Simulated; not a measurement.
**TaRu: stress in a strained cell**

TaRu is deformed so: xy engineering shear strain of +1.5 %. What stress and forces result, by LAPW, PAW and all-electron datasets made for the crystal?

Method: DFT PBE, scalar-relativistic.

### 1 The starting structure

Symmetry: P4/mmm, No. 123, tetragonal system. The conventional cell has a = 3.053 Å, b = 3.053 Å, c = 3.389 Å, α = 90.00°, β = 90.00°, γ = 90.00°. Ta (site symmetry 4/mmm) is surrounded by 8 Ru at 2.74 Å and 4 Ta at 3.05 Å. Ru (site symmetry 4/mmm) is surrounded by 8 Ta at 2.74 Å and 4 Ru at 3.05 Å.

Coordinates:

```cif
data_structure
_symmetry_space_group_name_H-M 'P 1'
_symmetry_Int_Tables_number 1
_cell_length_a 3.0530
_cell_length_b 3.0530
_cell_length_c 3.3890
_cell_angle_alpha 90.000
_cell_angle_beta 90.000
_cell_angle_gamma 90.000
_cell_volume 31.59
loop_
_atom_site_label
_atom_site_type_symbol
_atom_site_fract_x
_atom_site_fract_y
_atom_site_fract_z
_atom_site_occupancy
Ta1 Ta 0.50000 0.50000 0.50000 1
Ru1 Ru 0.00000 0.00000 0.00000 1
```

Atoms are numbered in the order of the input: Ta1, Ru2.

### 2 The deformed structure

Space group P4/mmm before, Cmmm after.

### 3 Full-potential LAPW

Contents of input.yaml:

```yaml
crystal:
  lattice:
    - [3.053, 0.0228975, 0.0]
    - [0.0228975, 3.053, 0.0]
    - [0.0, 0.0, 3.389]
  atoms:
    - { symbol: Ta, position: [0.5, 0.5, 0.5] }
    - { symbol: Ru, position: [0.0, 0.0, 0.0] }
kpoints:
  mp_grid: { grid: [11, 11, 10] }
scf:
  occupations: { method: fermi_dirac, width: 0.05 }
hamiltonian:
  xc: pbe
  pseudopotentials: { kind: all_electron, lapw: { basis_error: 0.0005 } }
output:
  forces: true
  stress: true
  eigenvalues: true
```

### 4 PAW on the default files

input.yaml, as its differences from that of step 3:

```diff
@@ -14,3 +14,3 @@
   xc: pbe
-  pseudopotentials: { kind: all_electron, lapw: { basis_error: 0.0005 } }
+  pseudopotentials: { kind: paw }
 output:
@@ -19 +19,2 @@
   eigenvalues: true
+  efg: { contact_densities: true }
```

### 5 Datasets made for this crystal

input.yaml, as its differences from that of step 4:

```diff
@@ -14,3 +14,3 @@
   xc: pbe
-  pseudopotentials: { kind: paw }
+  pseudopotentials: { kind: all_electron, datasets: crystal }
 output:
```

(Steps that only read results are left out.)

What does the calculation give? Wanted: pressure; largest shear or deviatoric stress.

**Answer**, as computed:

| quantity | value |
| --- | --- |
| pressure | LAPW 3.48, PAW 3.39, crystal datasets 3.48 GPa |
| largest shear or deviatoric stress (LAPW) | 1.12 GPa |

**Reading.** The largest part of the stress beyond the pressure is 1.12 GPa in size, in the xy component; the atoms are carried along and not relaxed. No run of the undeformed cell stands beside it, so the pressure holds what the given cell had before the change. PAW: stress within 0.11 GPa of LAPW. Crystal datasets: stress within 0.01 GPa of LAPW. Spin-orbit coupling is left out, though the cell holds Ta; in elements this heavy it can shift bands and gaps by tenths of an eV.

Timing: 3 timed runs behind this (inputs of 2 atoms) needed 7.9 s to 2.1 min of wall time each, on one thread (processor not recorded). The program was a development build.
